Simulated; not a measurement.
# Run record: FeS

System: FeS, an experimental structure (space group P6_3/mmc); the cell holds 4 atoms. Source: COD entry 1504400, which need not be the ambient phase.

Level of theory: DFT, PBE, PAW, plane waves, scalar-relativistic.

The input:

```yaml
crystal:
  lattice:
    - [3.44500108, 0.0, 0.0]
    - [-1.72250054, 2.98345845, 0.0]
    - [0.0, 0.0, 5.763]
  atoms:
    - { symbol: Fe, position: [0.0, 0.0, 0.0], spin: 1.6 }
    - { symbol: Fe, position: [0.0, 0.0, 0.5], spin: 1.6 }
    - { symbol: S, position: [0.33333333, 0.66666667, 0.25] }
    - { symbol: S, position: [0.66666667, 0.33333333, 0.75] }
magnetization:
  spin_polarized: true
hamiltonian:
  xc: pbe
  pseudopotentials: { kind: paw }
basis:
  ecutwfc: 420
kpoints:
  mp_grid: { grid: [7, 7, 4] }
scf:
  occupations: { method: fermi_dirac, width: 0.05 }
  lower_state_search: "off"
output:
  forces: true
  stress: true
```

Program output, abridged:

```
Pseudopotentials: kind: paw
Pseudopotential: Fe, paw, valence charge 16, recommended cutoff 420 eV (normal), Fe.paw
Pseudopotential: S, paw, valence charge 6, recommended cutoff 420 eV (normal), S.paw
Functional definition: PBE
Crystal: 4 atoms, lattice volume = 59.232 Å³
Basis set: ecut = 420 eV, 1135 PW (Γ), exchange–correlation on 48×48×80 points (8 copies of the dense FFT grid, shifted against one another)
Bands: 29, of which v1, the nominal top of the filled ones, is band 22 counted from 1 (21 counted from 0)
Symmetry: 24 space group operations
Space group: P63/mmc (ITA 194), of the structure as read, at distance tolerance 3.9e-5 Å
Magnetic group: BNS 194.263 (UNI 1493), of the structure as read, at distance tolerance 3.9e-5 Å
k-points: 24 of 196
Non-local potential: Fe, projectors of the file, l = 0: 3, l = 1: 2, l = 2: 3, l = 3: 1
Non-local potential: S, projectors of the file, l = 0: 2, l = 1: 2, l = 2: 2
Initial density: superposition of atomic densities (chi_scale 0.1, normalization cell, long waves kept (reshape's long-wave potential 0.00 eV rms))
Starting moments: Σ|m| = 3.2 μB on 2 of 4 sites
Initial wavefunctions: pseudopotential atomic-orbital guess
Functional: x = pbe(κ = 0.804, μ = 0.2195149727645171), c = pbe(β = 0.06672455060314922)
SCF iter   1: F=—  HF=-10769.654722 eV  |F-HF|=—  |Δ(HF+E_count)|=         —  Δρ=1.54e-1 (↑9.72e-2 ↓1.54e-1)  dr2=4.12e1  dr2_m=5.57e-1  M=2.023 μB ∫|m|=2.139 μB  β_m=0.30  ethr=3.10e-3  ⟨swp⟩=4.7  Hψ=5175  notcnv=0
preconditioner: auto → Kerker (q_TF=auto, 2.596 Å⁻¹)  [metal: Δε(μ)=0.007 eV  Ē_g=7.412 eV  σ=0.050 eV  W_gap=0.04  n_scr=22 (ndim 8)  ℏωp=25.5 eV  f_vac=0.000  D(μ)=5.15/eV (n_scr^D=66)]
spin=Collinear: Kerker preconditioning applied to the charge; magnetization (m = ρ↑ − ρ↓) channel mixes plain (no charge-response kernel on spin).
SCF iter   2: F=—  HF=-10766.138009 eV  |F-HF|=—  |Δ(HF+E_count)|=    3.52e0  Δρ=7.72e-2 (↑3.94e-2 ↓7.72e-2)  dr2=3.48e0  dr2_m=3.92e-1  M=3.570 μB ∫|m|=3.603 μB  β_m=1.00  ethr=3.10e-3  ⟨swp⟩=3.1  Hψ=3522  notcnv=0  defer=46
SCF iter   3: F=—  HF=-10765.485813 eV  |F-HF|=—  |Δ(HF+E_count)|=   6.52e-1  Δρ=2.69e-2 (↑1.68e-2 ↓2.69e-2)  dr2=3.53e-1  dr2_m=5.03e-2  M=3.738 μB ∫|m|=3.814 μB  β_m=1.00  ethr=3.10e-3  ⟨swp⟩=2.8  Hψ=2953  notcnv=0  defer=16
SCF iter   4: F=—  HF=-10765.539347 eV  |F-HF|=—  |Δ(HF+E_count)|=   5.35e-2  Δρ=1.58e-2 (↑1.58e-2 ↓6.49e-3)  dr2=2.83e-1  dr2_m=2.13e-2  M=3.848 μB ∫|m|=3.932 μB  β_m=0.30  ethr=8.03e-4  ⟨swp⟩=2.7  Hψ=2904  notcnv=0  defer=16
Mixer restart at iter 4: flushing history
spin-set hold released at iteration 4 (site moments contracting): the magnetisation degrees of freedom join the quasi-Newton model from the next iteration; the mixer history was flushed
SCF iter   5: F=—  HF=-10765.580838 eV  |F-HF|=—  |Δ(HF+E_count)|=   4.15e-2  Δρ=1.75e-2 (↑9.30e-3 ↓1.75e-2)  dr2=6.15e-2  dr2_m=8.69e-2  M=4.105 μB ∫|m|=4.183 μB  β_m=0.48  ethr=6.43e-4  ⟨swp⟩=2.1  Hψ=2207  notcnv=0  defer=17
SCF iter   6: F=—  HF=-10765.662799 eV  |F-HF|=—  |Δ(HF+E_count)|=   8.20e-2  Δρ=1.70e-2 (↑1.37e-2 ↓1.70e-2)  dr2=2.45e-2  dr2_m=1.22e-1  M=4.314 μB ∫|m|=4.389 μB  β_m=0.19  ethr=1.40e-4  ⟨swp⟩=2.1  Hψ=1997  notcnv=0  defer=17
[... 4 iterations left out ...]
SCF iter  11: F=—  HF=-10765.814801 eV  |F-HF|=—  |Δ(HF+E_count)|=   4.28e-3  Δρ=1.41e-3 (↑7.60e-4 ↓1.41e-3)  dr2=9.56e-4  dr2_m=2.15e-4  M=5.639 μB ∫|m|=5.706 μB  β_m=0.80  ethr=7.89e-6  ⟨swp⟩=2.1  Hψ=2475  notcnv=0  defer=16
SCF iter  12: F=—  HF=-10765.814507 eV  |F-HF|=—  |Δ(HF+E_count)|=   2.94e-4  Δρ=7.81e-4 (↑7.63e-4 ↓7.81e-4)  dr2=3.62e-5  dr2_m=2.92e-4  M=5.623 μB ∫|m|=5.691 μB  β_m=0.90  ethr=2.17e-6  ⟨swp⟩=2.7  Hψ=2426  notcnv=0  defer=16
SCF iter  13: F=—  HF=-10765.814667 eV  |F-HF|=—  |Δ(HF+E_count)|=   1.60e-4  Δρ=2.52e-4 (↑2.52e-4 ↓2.19e-4)  dr2=2.08e-6  dr2_m=2.91e-5  M=5.653 μB ∫|m|=5.721 μB  β_m=0.95  ethr=8.22e-8  ⟨swp⟩=2.1  Hψ=2455  notcnv=0  defer=16
SCF iter  14: F=—  HF=-10765.814687 eV  |F-HF|=—  |Δ(HF+E_count)|=   2.06e-5  Δρ=5.02e-5 (↑1.33e-5 ↓5.02e-5)  dr2=1.61e-6  dr2_m=2.69e-7  M=5.666 μB ∫|m|=5.734 μB  β_m=0.97  ethr=4.72e-9  ⟨swp⟩=2.6  Hψ=2632  notcnv=0  defer=16
SCF iter  15: F=—  HF=-10765.814687 eV  |F-HF|=—  |Δ(HF+E_count)|=   3.62e-9  Δρ=3.57e-5 (↑9.93e-6 ↓3.57e-5)  dr2=7.38e-7  dr2_m=1.52e-7  M=5.667 μB ∫|m|=5.735 μB  β_m=0.82  ethr=3.66e-9  ⟨swp⟩=2.3  Hψ=2383  notcnv=0  defer=16
SCF iter  16: F=—  HF=-10765.814687 eV  |F-HF|=—  |Δ(HF+E_count)|=   1.07e-8  Δρ=1.73e-5 (↑7.14e-6 ↓1.73e-5)  dr2=2.25e-7  dr2_m=2.18e-8  M=5.667 μB ∫|m|=5.734 μB  β_m=0.91  ethr=1.68e-9  ⟨swp⟩=1.8  Hψ=1635  notcnv=0  defer=16
SCF iter  17: F=-10765.814687 eV  HF=-10765.814687 eV  |F-HF|=1.57e-9  |Δ(HF+E_count)|=   2.16e-8  Δρ=2.70e-6 (↑9.72e-7 ↓2.70e-6)  dr2=3.27e-9  dr2_m=8.01e-10  M=5.667 μB ∫|m|=5.734 μB  ethr=2.27e-10  ⟨swp⟩=3.7  Hψ=3896  notcnv=0
SCF 1 converged in 17 iterations: F = -10765.814687 eV  dr2 = 3.27e-9
  greatest PAW one-centre occupation: 1.003 electrons in one spin orbital (limit 2), on the Fe atom at site 0 (counted from 0), in its partial waves of l = 1
SCF converged after 17 iterations
Magnetization: 5.6668 μB (24.8334 up, 19.1666 down)
Absolute magnetization: 5.7345 μB (∫|ρ↑−ρ↓|, with the PAW one-centre terms)
Spin contamination: 0.0926 ħ² per cell (⟨S²⟩ above its minimum at these occupations)
Per-site moments (μB) at R_I (Å): [(2.6462, 1.0130), (2.6462, 1.0130), (0.0957, 1.0130), (0.0957, 1.0130)]
Free energy (F): -10765.814687 eV
Harris-Foulkes:  -10765.814687 eV  (|F-HF|=1.57e-9)
Internal energy: -10765.771363 eV  (E = F + TS)
E sigma→0 (E₀):  -10765.793025 eV
Entropy (-TS):   -0.043324 eV (-10.831 meV/atom)
Fermi energy:    12.381252 eV
--- Per-component energies (eV) ---
  E_band       = -578.359661
  E_kinetic    = 906.377729
  E_local      = -5735.451441  (includes V_loc(G=0)·N_el)
  E_nonlocal   = 507.716078
  E_hartree    = 2416.560724
  E_xc         = -426.107954
  E_vxc        = -473.462445  (∫ρ·V_xc dr)
  E_paw        = -3939.305907  (= ΣΔE_a)
  E_vpaw       = -616.659977  (= ΣTr[D̂ρ^β])
  E_aug_tail   = 0.001890  (compensation charges beyond the density's cutoff)
  E_ewald      = -4495.562481
  E_smearing   = -0.043324  (= −TS)
  E_closure    = 0.000000  (closes the sum)
  Σ components = -10765.814687   (vs F -10765.814687, Δ=0.00e0)
--- Forces (eV/Å), atoms counted from 1 ---
  atom   1  Fe    -0.00000000     0.00000000    -0.00000000
  atom   2  Fe     0.00000000     0.00000000     0.00000000
  atom   3  S      0.00000000    -0.00000000     0.00000000
  atom   4  S      0.00000000     0.00000000    -0.00000000
  max |Σ_I F_I| component: 9.25e-18 eV/Å
--- Stress (GPa, compression-positive) ---
       -5.869540       0.000000      -0.000000
       -0.000000      -5.869540      -0.000000
       -0.000000      -0.000000      -5.630721
  P = ⅓ Tr σ = -5.7899 GPa (-57.899 kbar)
```

Among 13 converged runs of this cell from various starts and settings, this end is 68.2 meV/atom above the lowest found (antiferromagnetic, site moments Fe1 2.90, Fe2 -2.90 μB, total 0.00 μB per cell, no gap on the k-mesh).

The run took 3.9 s on 2 threads of Intel(R) Xeon(R) 6975P-C, on a shared host, peak memory 0.47 GiB.
